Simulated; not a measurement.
**BaMg2Sb2: levels along high-symmetry lines**

```
Ba Mg Sb
1.0
     4.77000    0.00000    0.00000
    -2.38500    4.13094    0.00000
     0.00000    0.00000    8.10000
Ba Mg Sb
1 2 2
Direct
  0.00000 0.00000 0.00000
  0.33333 0.66667 0.62470
  0.66667 0.33333 0.37530
  0.33333 0.66667 0.26800
  0.66667 0.33333 0.73200
```

Atoms are numbered in the order listed.

The cell is COD entry 7221202, as deposited and not checked against the literature; nothing was relaxed.

No spin–orbit coupling, which matters for the heavy atoms here.

All numbers below come from an electronic-structure code, DFT, PBE, all-electron LAPW, scalar-relativistic.

The runs use a Γ-centred 8×8×4 k mesh, Fermi–Dirac smearing of 0.05 eV, basis error target 0.5 meV/atom, no spin polarisation.

Points in fractions of the reciprocal vectors of this cell: Γ (0, 0, 0), M (0.5, 0, 0), K (0.333, 0.333, 0), A (0, 0, 0.5), L (0.5, 0, 0.5), H (0.333, 0.333, 0.5). The path joins them by straight lines in the order Γ–M–K–Γ–A–L–H–A–L; legs that retrace an earlier one aren't tabulated. Energies are in eV from the top of the valence band.

List the levels at M between -8 and 3.5 eV.

-3.63, -2.94, -1.52, -1.50, -1.31, -1.01, 0.87, 2.78, 3.04.

List the levels at H between -8 and 3.5 eV.

-3.16 (×2), -2.29, -1.93, -1.27 (×2), 2.12 (×2).

List the levels at L between -8 and 3.5 eV.

-3.50, -3.32, -1.76, -1.62, -0.57, -0.54, 1.10, 1.75, 2.65, 2.99, 3.40.

What is the band gap?

0.87 eV, indirect from Γ to M (0.5, 0, 0).

Kohn–Sham gaps of semilocal functionals usually fall short of measured ones.

Timing: the run behind this (5 atoms in its input) needed 46 s (wall time) on 2 threads (processor not recorded). The program was a development build.
